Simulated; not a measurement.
Starting structure of a cell relaxation (symmetry kept):

```xyz
5
Lattice="-3.0471 3.0471 3.0471 3.0471 -3.0471 3.0471 3.0471 3.0471 -3.0471" Properties=species:S:1:pos:R:3 pbc="T T T"
Ni    0.0000    0.0000    0.0000
Hg    1.5236    1.5236   -1.5236
Hg   -1.5236    1.5236    1.5236
Hg    1.5236    1.5236    1.5236
Hg    1.5236   -1.5236    1.5236
```

Level of theory: DFT PBE, scalar-relativistic, plane waves, PAW.

Settings: cutoff 420 eV, Γ-centred mesh 8×8×8 on the computed 5-atom cell, Gaussian smearing of 0.10 eV; no spin polarisation.

What does it relax to?

The volume goes up by 0.85 Å³/atom to 23.49 Å³/atom, and the energy falls by 5.7 meV/atom. Final structure:
```
Ni Hg
1.0
    -3.08493    3.08493    3.08493
     3.08493   -3.08493    3.08493
     3.08493    3.08493   -3.08493
Ni Hg
1 4
Direct
  0.00000 0.00000 0.00000
  0.00000 0.00000 0.50000
  0.50000 0.00000 0.00000
  0.50000 0.50000 0.50000
  0.00000 0.50000 0.00000
```

Spin–orbit coupling is left out, which can shift energies with elements as heavy as these.

Time and hardware: a run of the PBE cell relaxation behind this (5 atoms in its input) needed 46 s on one thread of Arm Neoverse V2. Launch command: `dft run input.yaml --threads 1 --pin off --max-ram 2560MiB --backend cpu --events-out ev --progress --plain --runs-dir out`. The host was shared with other jobs. The program was a development build.
